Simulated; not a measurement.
Crystal: LaTe.

```
La Te
1.0
     0.00000    3.21800    3.21800
     3.21800    0.00000    3.21800
     3.21800    3.21800    0.00000
La Te
1 1
Direct
  0.00000 0.00000 0.00000
  0.50000 0.50000 0.50000
```

Base run:

* Program: an electronic-structure code
* Functional: BLYP
* Potentials or basis: built-in PAW
* Cutoff: 420 eV
* Density cutoff: 1680 eV
* k mesh: 7 × 7 × 7
* Occupations: fermi-dirac, width 0.05 eV
* Spin: no spin polarisation

Its results: band gap on the k mesh none (metal or under the smearing width); pressure 5.0 GPa.

Problem. The run is repeated on the same cell with these changes: functional from BLYP to PBEsol. What comes out?

Solution. Band gap on the k mesh none (metal or under the smearing width); pressure -1.2 GPa.

PBEsol binds more tightly than BLYP, so the same cell stands under less pressure.

Caveats: the PAW data sets come from PBE, with cores solved anew for the run's functional, which leaves a small shift of forces and pressure; the potentials were made for another functional, which shifts forces and pressure (some runs).

Not every run made on this cell is shown here.

Wall times with 2 atoms in the input: BLYP band structure, 2.2 s on 2 threads of Arm Neoverse V2; PBEsol band structure, 2.6 s on 2 threads of Arm Neoverse V1. This isn't a like-for-like benchmark. The hosts were shared, so the times are rough. The program was a development build.
